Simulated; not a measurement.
## Eu on a Mg site in MgO

Computed with a plane-wave PAW code (scalar-relativistic, PAW set soft_2): PBE+U (Eu 6 eV), collinear spin, 420 eV cutoff, k-mesh 2×2×2 shifted by half a step. The host itself was relaxed with PBE.

The relaxed host crystal (Kohn–Sham gap 4.46 eV over the whole zone):

```xyz
2
Lattice="0.0000 2.1268 2.1268 2.1268 0.0000 2.1268 2.1268 2.1268 0.0000" Properties=species:S:1:pos:R:3 pbc="T T T"
Mg    0.0000    0.0000    0.0000
O     2.1268    2.1268    2.1268
```

Supercell of 32 atoms, rows of the matrix [[1,1,1],[1,-3,1],[1,1,-3]] times the cell vectors; Eu on a Mg site at (0.000, 0.000, 0.000) in fractions of the cell above. Atoms are relaxed at the host's cell; charged cells sit in a uniform background.

The defect was relaxed in the charges +1, 0. Distances from the Eu atom (Å), by shell of the perfect crystal:

| shell | perfect crystal | state A | state B |
| --- | --- | --- | --- |
| 6 O | 2.13 | 2.24 | 2.30 |

| state | moment of the cell (μB) | moment on Eu (μB) | 4f electrons on Eu | gap of the cell on the mesh (eV) | carriers |
| --- | --- | --- | --- | --- | --- |
| A | 6.00 | 5.81 | 6.2 | 2.88 | none in the bands |
| B | 7.00 | 6.58 | 7.0 | 2.91 | none in the bands |

On this mesh the host's own supercell has a gap of 5.90 eV.

Question: Which state has which charge?

Answer: A has charge +1; B has charge 0.

The moment on Eu matches Eu3+ (4f6) at charge +1.

No formation energy is given, since the elements' reference energies were found without the U used here.

Relaxed cell at charge +1:

```
MgO Eu_Mg charge 1
1.0
     4.2536    4.2536    4.2536
    -4.2536    4.2536   -4.2536
    -4.2536   -4.2536    4.2536
Eu Mg O
1 15 16
Direct
  0.5000 0.7500 0.7500
  0.5000 0.4939 0.0061
  0.7561 0.4939 0.7500
  0.5000 0.2500 0.2500
  0.7559 0.2621 0.0059
  0.0000 0.2500 0.7500
  0.5000 0.0061 0.4939
  0.7559 0.0059 0.2621
  0.0121 0.0059 0.0059
  0.2439 0.0061 0.7500
  0.7561 0.7500 0.4939
  0.0000 0.7500 0.2500
  0.2439 0.7500 0.0061
  0.9879 0.4941 0.4941
  0.2441 0.4941 0.2379
  0.2441 0.2379 0.4941
  0.4992 0.0125 0.0125
  0.5000 0.7500 0.2500
  0.7625 0.7492 0.0125
  0.5008 0.4875 0.4875
  0.7501 0.4999 0.2500
  0.0000 0.4999 0.0001
  0.5000 0.2500 0.7500
  0.7501 0.2500 0.4999
  0.0000 0.2500 0.2500
  0.2499 0.2500 0.0001
  0.7625 0.0125 0.7492
  0.0000 0.0001 0.4999
  0.2499 0.0001 0.2500
  0.0000 0.7500 0.7500
  0.2375 0.7508 0.4875
  0.2375 0.4875 0.7508
```

Caveats: open f or d shells may hold a state above the lowest; semilocal functionals make gaps too small, which shifts levels too; small supercell, so energies and levels can be off by tenths of an eV; the atoms kept the symmetry of the start, so a distorted state could lie lower.

Run times: 6 of the runs behind this needed 1.7 to 44 s of wall time each (median 7.8 s), on 8 threads of Intel Xeon at 2.5 GHz (Skylake/Cascade Lake). For example: PBE single point (32 atoms), 4.4 s; PBE cell relaxation (2 atoms), 5.3 s; PBE phonon run, 10 s; PBE+U relaxation (2 runs, 32 atoms), 38 to 44 s each. Launch command: `dft run input.yaml --threads 8 --pin off --max-ram 16384MiB --backend cpu --events-out ev --progress --plain --runs-dir out`. This isn't a like-for-like benchmark. The machines were shared, so the times are rough. The program was a development build.
